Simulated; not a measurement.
**YbNi2: the effect of fixed moment**

YbNi2:

```
CELL_PARAMETERS angstrom
0.00000 3.54950 3.54950
3.54950 0.00000 3.54950
3.54950 3.54950 0.00000
ATOMIC_POSITIONS crystal
Yb 0.75000 0.75000 0.75000
Yb 0.50000 0.50000 0.50000
Ni 0.12500 0.62500 0.12500
Ni 0.12500 0.12500 0.62500
Ni 0.62500 0.12500 0.12500
Ni 0.12500 0.12500 0.12500
```

Alike in all runs:

* Program: an electronic-structure code
* Task: single point
* Functional: PBE
* Potentials or basis: built-in PAW
* Cutoff: 420 eV (not typed: the program's choice for these potentials)
* k mesh: 6 × 6 × 6
* Occupations: fermi-dirac, width 0.05 eV

| fixed moment | spin | starting moments | energy over the lowest run (meV/atom) | pressure (GPa) |
| --- | --- | --- | --- | --- |
| 0 | collinear spin, program default start | - | 0.0 | 1.9 |
| 1.5 | collinear spin, ferromagnetic start | [0.25, 0.25, 0.25, 0.25, 0.25, 0.25] μB | 4.2 | 2.2 |
| 3 | collinear spin, ferromagnetic start | [0.5, 0.5, 0.5, 0.5, 0.5, 0.5] μB | 68.2 | 3.3 |
| 4.5 | collinear spin, ferromagnetic start | [0.75, 0.75, 0.75, 0.75, 0.75, 0.75] μB | 210.1 | 4.9 |
| 6 | collinear spin, ferromagnetic start | [1.0, 1.0, 1.0, 1.0, 1.0, 1.0] μB | ? | ? |
| 7.5 | collinear spin, ferromagnetic start | [1.25, 1.25, 1.25, 1.25, 1.25, 1.25] μB | 637.8 | 9.2 |
| 9 | collinear spin, ferromagnetic start | [1.5, 1.5, 1.5, 1.5, 1.5, 1.5] μB | 941.2 | 11.4 |
| 12 | collinear spin, ferromagnetic start | [2.0, 2.0, 2.0, 2.0, 2.0, 2.0] μB | 1720.0 | 16.4 |

Problem. What does the run with fixed moment 6 give?

Solution. Energy over the lowest run 395.7 meV/atom; pressure 7.4 GPa.

Worked out: A parabola through the other rows of the energy over the lowest run, of slope 144 meV/atom per unit of fixed moment there, gives 391.3 meV/atom, against the run's 395.7. A parabola through the other rows of the pressure, of slope 1.26 GPa per unit of fixed moment there, gives 6.8 GPa, against the run's 7.4.

Caveats: the total moment is fixed, so each spin has its own Fermi level; the thresholds are loose for stress.

Cost: 8 timed runs behind this (PBE single point; inputs of 6 atoms) needed 10 to 26 s of wall time each (median 20 s), on 2 threads of Arm Neoverse V1. Launch command: `dft run input.yaml --threads 2 --pin off --max-ram 5632MiB --backend cpu --events-out ev --progress --plain --runs-dir out`. The hosts were shared with other jobs. The program was a development build.
